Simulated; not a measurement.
Crystal: EuZn2P2.

```
Eu Zn P
1.0
     4.06419    0.00000    0.00000
    -2.03209    3.51969    0.00000
     0.00000    0.00000    6.91073
Eu Zn P
1 2 2
Direct
  0.00000 0.00000 0.00000
  0.33333 0.66667 0.63406
  0.66667 0.33333 0.36594
  0.33333 0.66667 0.27023
  0.66667 0.33333 0.72977
```

The cell is a database's computed one.

Base run:

| Item | Value |
| --- | --- |
| Program | unnamed code |
| Functional | PBEsol |
| Potentials or basis | built-in PAW |
| Cutoff | 420 eV |
| Density cutoff | 1680 eV |
| k mesh | 8 × 8 × 4 |
| Occupations | fermi-dirac, width 0.05 eV |
| Spin | collinear spin, ferromagnetic start |
| Starting moments | [7.0, 0.0, 0.0, 0.0, 0.0] μB |
| Hubbard terms | Eu f U = 2 eV |

Its results: band gap on the k mesh none (metal or under the smearing width); pressure -2.5 GPa; net moment 7.00 μB per cell; site moments Eu +6.79; Zn -0.00; P -0.03 μB; largest force 0.091 eV/Å.

Problem. The run is repeated on the same cell with these changes: hubbard terms from Eu f U = 2 eV to Eu f U = 4 eV. What comes out?

Solution. Band gap on the k mesh none (metal or under the smearing width); pressure -2.0 GPa; net moment 7.00 μB per cell; site moments Eu +6.83; Zn -0.00; P -0.03 μB; largest force 0.038 eV/Å.

Caveats: the magnetic or orbital state may not be the lowest; spin-orbit coupling is left out, which moves the levels of the heavy elements; a cell with one magnetic atom can't hold antiferromagnetic order, which such compounds often take; the PAW data sets come from PBE, with cores solved anew for the run's functional, which leaves a small shift of forces and pressure.

Not every run made on this cell is shown here.

Timing: of two timed runs behind this (PBEsol+U band structure; inputs of 5 atoms), the shorter took 42 s of wall time and the longer 46 s, on 2 threads of Arm Neoverse V2. Launch command: `dft run input.yaml --threads 2 --pin off --max-ram 5632MiB --backend cpu --events-out ev --progress --plain --runs-dir out`. The hosts were shared, so the times are rough. The program was a development build.
